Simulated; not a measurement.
# Pb (P6_3/mmc): further runs

Runs on Pb. Level: r2SCAN. Tasks: single point, equation of state.

Everything below comes from runs of the program. Logs are shortened: lines on timing, memory, paths and dates and some standing lists are left out, and cuts for length are marked.

**1. The structure**

The structure is hexagonal, space group P6_3/mmc (No. 194). The conventional cell has a = 3.480 Å, b = 3.480 Å, c = 5.590 Å, α = 90.00°, β = 90.00°, γ = 120.00°. Pb (site symmetry -6m2) has 12 Pb at 3.44 to 3.48 Å as nearest neighbours.

This isn't the form of Pb at room conditions, which is fcc.

**2. Single point, r2SCAN, 27.55 Å³/atom (volume scaled by 0.94)**

Contents of input.yaml:

```yaml
crystal:
  lattice:
    - [3.4089596583, 0.0, 0.0]
    - [-1.7044798292, 2.9522456646, 0.0]
    - [0.0, 0.0, 5.4758863477]
  atoms:
    - { symbol: Pb, position: [0.6666666667, 0.3333333333, 0.75] }
    - { symbol: Pb, position: [0.3333333333, 0.6666666667, 0.25] }
hamiltonian:
  xc: r2scan
  pseudopotentials: { kind: paw }
kpoints:
  mp_grid: { grid: [9, 9, 5] }
scf:
  occupations: { method: fermi_dirac, width: 0.05 }
output:
  forces: true
  stress: true
  eigenvalues: true
```

Potentials or basis: built-in PAW.

Launch:

```console
> dft run input.yaml --threads 2 --pin off --max-ram 5632MiB --backend cpu --events-out ev --progress --plain --runs-dir out
```

What it wrote:

```text
Warning: RAYON_NUM_THREADS=2 ignored (pool sized by the plan → 2); use --threads N
Engine: dft, aarch64-unknown-linux-gnu
Pseudopotentials: kind: paw
Pseudopotential: Pb, paw, valence charge 14, recommended cutoff 500 eV (meta_gga), Pb.paw
Functional definition: r2SCAN
  parameter k0 = 0.174
  parameter k1 = 0.065
  parameter a1 = 4.9479
  exchange = r2scan_x(k0 = k0, k1 = k1, a1 = a1)
  correlation = r2scan_c
Crystal: 2 atoms, lattice volume = 55.110 Å³
Basis set: ecut = 500 eV, 1387 PW (Γ), exchange–correlation on 100×100×160 points (64 copies of the dense FFT grid, shifted against one another)
Bands: 18, of which v1, the nominal top of the filled ones, is band 14 counted from 1 (13 counted from 0)
Symmetry: 24 space group operations
Space group: P63/mmc (ITA 194), of the structure as read, at distance tolerance 3.8e-5 Å
k-points: 36 of 405
Non-local potential: Pb, projectors of the file, l = 0: 2, l = 1: 2, l = 2: 2, l = 3: 2
PAW form: soft (Blöchl's): semilocal exchange-correlation on the pseudo side does not see the compensation charge
PAW frozen core: Pb, regenerated for the run's functional (the file was generated under x = pbe(κ = 0.804, μ = 0.2195149727645171), c = pbe(β = 0.06672455060314922))
PAW one-centre angular grid: Pb, 590 points (default); XC on 160 Gauss nodes
Initial density: superposition of atomic densities (neutral atoms: chi_scale 0, normalization atom), corrected by the library's trained network
Initial wavefunctions: pseudopotential atomic-orbital guess
Functional: x = r2scan, c = r2scan; τ floored in thin density (d = 2e-4 eV/Å³)
SCF iter   1: F=—  HF=-23841.511993 eV  |F-HF|=—  |Δ(HF+E_count)|=         —  Δρ=7.37e-3  dr2=2.09e-2  dr2_τ=2.60e-3  ethr=1.77e-3  ⟨swp⟩=6.4  Hψ=3393  notcnv=0
preconditioner: auto → Resta (q_TF=auto, 2.437 Å⁻¹)  ε∞=3.2  [insulator: Δε(μ)=0.189 eV  Ē_g=18.019 eV  σ=0.050 eV  W_gap=0.66  n_scr=22 (ndim 8)  ℏωp=26.5 eV  f_vac=0.000  D(μ)=0.88/eV (n_scr^D=2)  ε∞_Penn≈3.2]
SCF iter   2: F=—  HF=-23841.521898 eV  |F-HF|=—  |Δ(HF+E_count)|=   9.91e-3  Δρ=2.63e-3  dr2=3.12e-3  dr2_τ=1.35e-4  ethr=7.48e-5  ⟨swp⟩=2.1  Hψ=1563  notcnv=0  defer=10
SCF iter   3: F=—  HF=-23841.522238 eV  |F-HF|=—  |Δ(HF+E_count)|=   3.40e-4  Δρ=6.38e-4  dr2=2.85e-4  dr2_τ=6.04e-6  ethr=1.11e-5  ⟨swp⟩=2.0  Hψ=1211  notcnv=0  defer=10
SCF iter   4: F=—  HF=-23841.522497 eV  |F-HF|=—  |Δ(HF+E_count)|=   2.59e-4  Δρ=2.10e-4  dr2=1.73e-5  dr2_τ=7.55e-7  ethr=1.02e-6  ⟨swp⟩=2.0  Hψ=1120  notcnv=0  defer=10
SCF iter   5: F=—  HF=-23841.522511 eV  |F-HF|=—  |Δ(HF+E_count)|=   1.41e-5  Δρ=4.00e-5  dr2=6.30e-7  dr2_τ=4.62e-8  ethr=6.20e-8  ⟨swp⟩=2.0  Hψ=1143  notcnv=0  defer=10
SCF iter   6: F=-23841.522511 eV  HF=-23841.522511 eV  |F-HF|=2.80e-8  |Δ(HF+E_count)|=   2.99e-7  Δρ=7.53e-6  dr2=3.77e-8  dr2_τ=6.06e-10  ethr=3.57e-10  ⟨swp⟩=8.0  Hψ=3209  notcnv=0
SCF 1 converged in 6 iterations: F = -23841.522511 eV  dr2 = 3.77e-8
SCF converged after 6 iterations
Free energy (F): -23841.522511 eV
Harris-Foulkes:  -23841.522511 eV  (|F-HF|=2.80e-8)
Internal energy: -23841.514601 eV  (E = F + TS)
E sigma→0 (E₀):  -23841.518556 eV
Entropy (-TS):   -0.007910 eV (-3.955 meV/atom)
Fermi energy:    12.370498 eV
--- Per-component energies (eV) ---
  E_band       = -51.979036
  E_kinetic    = 580.580084
  E_local      = -1906.401707  (includes V_loc(G=0)·N_el)
  E_nonlocal   = 700.858842
  E_hartree    = 765.957374
  E_xc         = -417.491675
  E_vxc        = -292.033789  (∫ρ·V_xc dr)
  E_paw        = -20868.311024  (= ΣΔE_a)
  E_vpaw       = -688.375398  (= ΣTr[D̂ρ^β])
  E_aug_tail   = 0.000037  (compensation charges beyond the density's cutoff)
  E_vtau       = 21.485485  (kinetic-family band-sum trace: ∫τ·v_τ [+ j·A + Jᵃ·Aᵃ] dr)
  E_ewald      = -2698.637536
  E_core_change = 1.931005  (= ΣΔE_core)
  E_smearing   = -0.007910  (= −TS)
  E_closure    = 0.000000  (closes the sum)
  Σ components = -23841.522511   (vs F -23841.522511, Δ=0.00e0)
--- Forces (eV/Å), atoms counted from 1 ---
  atom   1  Pb    -0.00000000     0.00000000     0.00000000
  atom   2  Pb     0.00000000    -0.00000000    -0.00000000
  max |Σ_I F_I| component: 2.78e-17 eV/Å
--- Stress (GPa, compression-positive) ---
        5.234414       0.000000       0.000000
        0.000000       5.234414       0.000000
        0.000000       0.000000      10.324610
  P = ⅓ Tr σ = 6.9311 GPa (69.311 kbar)
--- Band table (eV; the first three rows and the last of 36) ---
  k-point 0: bands = ["-5.5365", "-5.4588", "-5.4588", "-5.4585", "-5.4264", "-5.4264", "-5.3607", "-5.3607", "-5.1115", "-5.1115", "-0.6207", "4.0091", "7.5390", "18.5406", "18.5406", "20.7030", "20.7030", "21.4857"]
  k-point 1: bands = ["-5.5251", "-5.4779", "-5.4779", "-5.4610", "-5.4400", "-5.4400", "-5.3147", "-5.3147", "-5.1247", "-5.1247", "-0.3912", "2.9574", "9.0602", "18.7245", "18.7245", "19.0413", "20.4882", "20.4882"]
  k-point 2: bands = ["-5.4986", "-5.4865", "-5.4865", "-5.4735", "-5.4684", "-5.4684", "-5.2357", "-5.2357", "-5.1668", "-5.1668", "0.3033", "1.4557", "11.9587", "15.3853", "19.2328", "19.2328", "19.9134", "19.9134"]
  k-point 35: bands = ["-5.5268", "-5.5268", "-5.4474", "-5.3236", "-5.3114", "-5.3114", "-5.2856", "-5.2812", "-5.1029", "-5.1029", "5.0945", "5.0945", "9.5478", "9.5478", "10.1207", "11.2320", "17.6406", "17.6406"]
```

Wall time 2.6 s (2 threads of Arm Neoverse V1, shared host); peak memory 0.44 GiB.

Results:

```
Free energy            : -23841.5225 eV
Pressure               : 6.9 GPa
Band gap on the k mesh : none (metal or under the smearing width)
```

Caveat: the PAW data sets come from PBE, with cores solved anew for the run's functional, which leaves a small shift of forces and pressure.

**3. Single point, r2SCAN, 28.14 Å³/atom (volume scaled by 0.96)**

Edit input.yaml of step 2 so:

```diff
@@ -2,5 +2,5 @@
   lattice:
-    - [3.4089596583, 0.0, 0.0]
-    - [-1.7044798292, 2.9522456646, 0.0]
-    - [0.0, 0.0, 5.4758863477]
+    - [3.4329672075, 0.0, 0.0]
+    - [-1.7164836037, 2.9730368121, 0.0]
+    - [0.0, 0.0, 5.5144501982]
   atoms:
@@ -19 +19,5 @@
   eigenvalues: true
+  write_density: true
+  write_potential: true
+  elf: true
+  volumetric_format: npy
```

Potentials or basis: built-in PAW.

Launch:

```console
> dft run input.yaml --threads 2 --pin off --max-ram 5632MiB --backend cpu --events-out ev --progress --plain --runs-dir out
```

Wall time 3.9 s (2 threads of Arm Neoverse V1, shared host); peak memory 0.48 GiB.

The run converged. Its results:

```
Free energy            : -23841.5676 eV
Pressure               : 5.4 GPa
Band gap on the k mesh : none (metal or under the smearing width)
```

Caveat: the PAW data sets come from PBE, with cores solved anew for the run's functional, which leaves a small shift of forces and pressure.

**4. Single point, r2SCAN, 28.73 Å³/atom (volume scaled by 0.98)**

Edit input.yaml of step 3 so:

```diff
@@ -2,5 +2,5 @@
   lattice:
-    - [3.4329672075, 0.0, 0.0]
-    - [-1.7164836037, 2.9730368121, 0.0]
-    - [0.0, 0.0, 5.5144501982]
+    - [3.4566435916, 0.0, 0.0]
+    - [-1.7283217958, 2.9935411621, 0.0]
+    - [0.0, 0.0, 5.552482091]
   atoms:
@@ -19,5 +19 @@
   eigenvalues: true
-  write_density: true
-  write_potential: true
-  elf: true
-  volumetric_format: npy
```

Launch:

```console
> dft run input.yaml --threads 2 --pin off --max-ram 5632MiB --backend cpu --events-out ev --progress --plain --runs-dir out
```

Wall time 3 s (2 threads of Arm Neoverse V1, shared host); peak memory 0.47 GiB.

It converged, with:

* Free energy: -23841.6023 eV
* Pressure: 4.1 GPa
* Band gap on the k mesh: none (metal or under the smearing width)

Caveat: the PAW data sets come from PBE, with cores solved anew for the run's functional, which leaves a small shift of forces and pressure.

**5. Single point, r2SCAN, 29.31 Å³/atom**

Edit input.yaml of step 4 so:

```diff
@@ -2,5 +2,5 @@
   lattice:
-    - [3.4566435916, 0.0, 0.0]
-    - [-1.7283217958, 2.9935411621, 0.0]
-    - [0.0, 0.0, 5.552482091]
+    - [3.48, 0.0, 0.0]
+    - [-1.74, 3.0137684052, 0.0]
+    - [0.0, 0.0, 5.59]
   atoms:
```

Launch:

```console
> dft run input.yaml --threads 2 --pin off --max-ram 5632MiB --backend cpu --events-out ev --progress --plain --runs-dir out
```

Run time: 3.3 s. Hardware: 2 threads of Arm Neoverse V1, shared host; peak memory 0.47 GiB.

Results (log left out):

```yaml
Free_energy: -23841.6277 eV
Pressure: 2.9 GPa
Band_gap_on_the_k_mesh: none (metal or under the smearing width)
```

Caveat: the PAW data sets come from PBE, with cores solved anew for the run's functional, which leaves a small shift of forces and pressure.

**6. Single point, r2SCAN, 29.90 Å³/atom (volume scaled by 1.02)**

Edit input.yaml of step 5 so:

```diff
@@ -2,5 +2,5 @@
   lattice:
-    - [3.48, 0.0, 0.0]
-    - [-1.74, 3.0137684052, 0.0]
-    - [0.0, 0.0, 5.59]
+    - [3.5030470293, 0.0, 0.0]
+    - [-1.7515235146, 3.033727718, 0.0]
+    - [0.0, 0.0, 5.6270209464]
   atoms:
```

Potentials or basis: built-in PAW.

Launch:

```console
> dft run input.yaml --threads 2 --pin off --max-ram 5632MiB --backend cpu --events-out ev --progress --plain --runs-dir out
```

Run time: 3.3 s. Hardware: 2 threads of Arm Neoverse V1, shared host; peak memory 0.47 GiB.

Results (log left out):

* Free energy: -23841.6448 eV
* Pressure: 1.8 GPa
* Band gap on the k mesh: none (metal or under the smearing width)

Caveat: the PAW data sets come from PBE, with cores solved anew for the run's functional, which leaves a small shift of forces and pressure.

**7. Single point, r2SCAN, 30.49 Å³/atom (volume scaled by 1.04)**

Edit input.yaml of step 6 so:

```diff
@@ -2,5 +2,5 @@
   lattice:
-    - [3.5030470293, 0.0, 0.0]
-    - [-1.7515235146, 3.033727718, 0.0]
-    - [0.0, 0.0, 5.6270209464]
+    - [3.5257947253, 0.0, 0.0]
+    - [-1.7628973626, 3.0534278007, 0.0]
+    - [0.0, 0.0, 5.6635610674]
   atoms:
```

Launch:

```console
> dft run input.yaml --threads 2 --pin off --max-ram 5632MiB --backend cpu --events-out ev --progress --plain --runs-dir out
```

Run time: 3.3 s. Hardware: 2 threads of Arm Neoverse V1, shared host; peak memory 0.47 GiB.

It converged, with:

- Free energy: -23841.6547 eV
- Pressure: 0.9 GPa
- Band gap on the k mesh: none (metal or under the smearing width)

Caveat: the PAW data sets come from PBE, with cores solved anew for the run's functional, which leaves a small shift of forces and pressure.

**8. Single point, r2SCAN, 31.07 Å³/atom (volume scaled by 1.06)**

Edit input.yaml of step 7 so:

```diff
@@ -2,5 +2,5 @@
   lattice:
-    - [3.5257947253, 0.0, 0.0]
-    - [-1.7628973626, 3.0534278007, 0.0]
-    - [0.0, 0.0, 5.6635610674]
+    - [3.548252622, 0.0, 0.0]
+    - [-1.774126311, 3.0728769098, 0.0]
+    - [0.0, 0.0, 5.6996356773]
   atoms:
```

Launch:

```console
> dft run input.yaml --threads 2 --pin off --max-ram 5632MiB --backend cpu --events-out ev --progress --plain --runs-dir out
```

Wall time 3.1 s (2 threads of Arm Neoverse V1, shared host); peak memory 0.47 GiB.

It converged, with:

```
Free energy            : -23841.6582 eV
Pressure               : 0.1 GPa
Band gap on the k mesh : none (metal or under the smearing width)
```

Caveat: the PAW data sets come from PBE, with cores solved anew for the run's functional, which leaves a small shift of forces and pressure.

**9. Equation of state, r2SCAN**

Potentials or basis: built-in PAW.

No new run: the results of the series are fitted here.

What came out:

```yaml
Equilibrium_volume: "31.12 Å³/atom (rough: see the caveat)"
Bulk_modulus_at_fixed_shape_and_positions: 41 GPa (rough)
```

Energy against volume, from the lowest point:
| volume (Å³/atom) | energy (meV/atom) |
| --- | --- |
| 27.555 | 67.84 |
| 28.141 | 45.28 |
| 28.727 | 27.95 |
| 29.314 | 15.25 |
| 29.900 | 6.67 |
| 30.486 | 1.73 |
| 31.073 | 0.00 |

Caveat: the minimum lies near or beyond the end of the volumes run; the cell was scaled at fixed shape and fractional positions, which overstates the stiffness of a crystal with free parameters, most of all of layers and chains; the PAW data sets were made with another functional, which shifts forces and pressure a little. Spin-orbit coupling is left out, which matters for the levels of Pb.
